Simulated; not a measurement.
A run of the program is set up as follows.

input.yaml

```yaml
crystal:
  lattice:
    - [0.0, 2.8405, 2.8405]
    - [2.8405, 0.0, 2.8405]
    - [2.8405, 2.8405, 0.0]
  atoms:
    - { symbol: Sn, position: [0.0, 0.0, 0.0] }
    - { symbol: As, position: [0.5, 0.5, 0.5] }
kpoints:
  mp_grid: { grid: [8, 8, 8] }
scf:
  occupations: { method: gaussian, width: 0.02 }
hamiltonian:
  xc: lda
  pseudopotentials: { kind: all_electron, lapw: { basis_error: 0.001 } }
output:
  forces: true
  stress: true
  eigenvalues: true
```

Potentials or basis: all-electron LAPW, scalar-relativistic.

Command:

```bash
$ dft run input.yaml --threads 1 --pin off --max-ram 3072MiB --backend cpu --events-out ev --progress --plain --runs-dir out
```

Q: Estimate the band gap on the k mesh.

A: None (metal or under the smearing width).

Q: Estimate the pressure.

A: -0.3 GPa.

Timing: the LDA single point behind this (2 atoms in its input) took 8.7 s of wall time on one thread of Arm Neoverse V1, with a peak memory of 0.28 GiB. The host was shared with other jobs. The program was a development build.
